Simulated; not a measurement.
**YTe: how the free axis answers a strain**

YTe, Fm-3m, a = 6.165 Å. The structure is a COD entry; whether it is the stable form wasn't checked. The program: r2SCAN, PAW, 500 eV, Γ-centred 12×12×8 mesh on 4 atoms, Gaussian smearing 0.10 eV; no spin polarisation. Series: biaxial strain in the a-b plane, c and atoms relaxed; x is the strain in per cent. The axes a, b, c are those of the computed cell (4.359, 4.359, 6.165 Å), along [1 1 0], [-1 1 0], [0 0 1] of the cell named above. y is the change of c in per cent of 6.165 Å.

```tsv
x (%)	y (%)
-3.0	?
-1.5	0.34
0.0	0.00
1.5	-0.32
3.0	-0.67
```

Question: Fit y = c1 x + c2 x² to the other rows, say what c1 measures, and predict the missing y.

Answer: Least squares on the rows shown. y = −0.2230 x + 0.0004040 x². With no stress along c, c1 = −2C12/C11 = -0.223. At x = -3.0 the fit asked for gives 0.67 %. The run gave 0.64 %, so the fit is 0.03 % too high, a small miss on the scale of the series. The form still works here, 33 % of the fitted range beyond its end.

Cost: 5 runs of about 24 core-minutes in all, on Arm Neoverse V1 (shared hosts).